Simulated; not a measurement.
This script drives the Python package of the program (0.2.0).

The script, `dfpt.py`:
```python
'''Zone-centre and zone-boundary phonons of GaSb by linear response.'''

from pathlib import Path
import warnings

import dft as az
import numpy as np

SIGMA = 0.01
CUTOFF_EV = 450
FUNCTIONAL = 'LDA'
KGRID = (6, 6, 4)


def main() -> None:
    warnings.simplefilter('ignore', az.DeckWarning)

    structure = (
        az.Lattice.of((4.32051902, 0.0, 0.0), (-2.16025951, 3.74167923, 0.0), (0.0, 0.0, 7.13296547))
        .atom('Ga', (2 / 3, 1 / 3, 0.50068308))
        .atom('Ga', (1 / 3, 2 / 3, 0.0006831))
        .atom('Sb', (2 / 3, 1 / 3, 0.87421692))
        .atom('Sb', (1 / 3, 2 / 3, 0.37421692))
    )

    base = (
        structure.calculation()
        .pseudopotentials('paw')
        .occupations(az.OccupationsMethod.COLD, width=SIGMA)
        .basis(CUTOFF_EV)
        .functional(FUNCTIONAL)
        .kpoints(*KGRID)
        .phonons('dfpt', points=[(0, 0, 0), (0.5, 0.5, 0.5)])
    )
    outcome = base.run(threads=1, backend='cpu', runs_dir='runs')
    ph = outcome.phonons

    for q in ph.qpoints:
        thz = np.asarray(q.omega_inv_cm) / 33.35641
        print('q = ({:.2f}, {:.2f}, {:.2f})'.format(*q.q_frac), np.round(thz, 2) + 0.0, 'THz')


if __name__ == '__main__':
    main()
```

It is started by `python dfpt.py`. Estimate its wall time and peak memory on 1 thread of Arm Neoverse V1, with other jobs on the host.

It took about 3.8 min, with a peak of 1.1 GiB, for 1 run of the engine.

Output of `python dfpt.py`:
```text
q = (0.00, 0.00, 0.00) [0.   0.   0.   0.57 0.57 4.02 4.02 4.37 5.69 6.39 6.39 6.45] THz
q = (0.50, 0.50, 0.50) [1.6  1.6  1.68 1.68 4.35 4.35 5.63 5.63 5.92 5.92 6.13 6.13] THz
```

Reading the output:
- The cell isn't relaxed first, so the values belong to this volume.
- Cold and Methfessel-Paxton smearing aren't meant for a gap as narrow as their width.
- The gap on the mesh is very small: a semilocal functional closes or nearly closes the gap of many narrow semiconductors.
- No non-analytic term is added, so at the zone centre the longitudinal optical modes of a polar crystal aren't split off.
- The structure comes from a database of computed cells and needn't be a stable or known phase.
- The structure is taken as given; imaginary modes can come from an unrelaxed or unstable start.
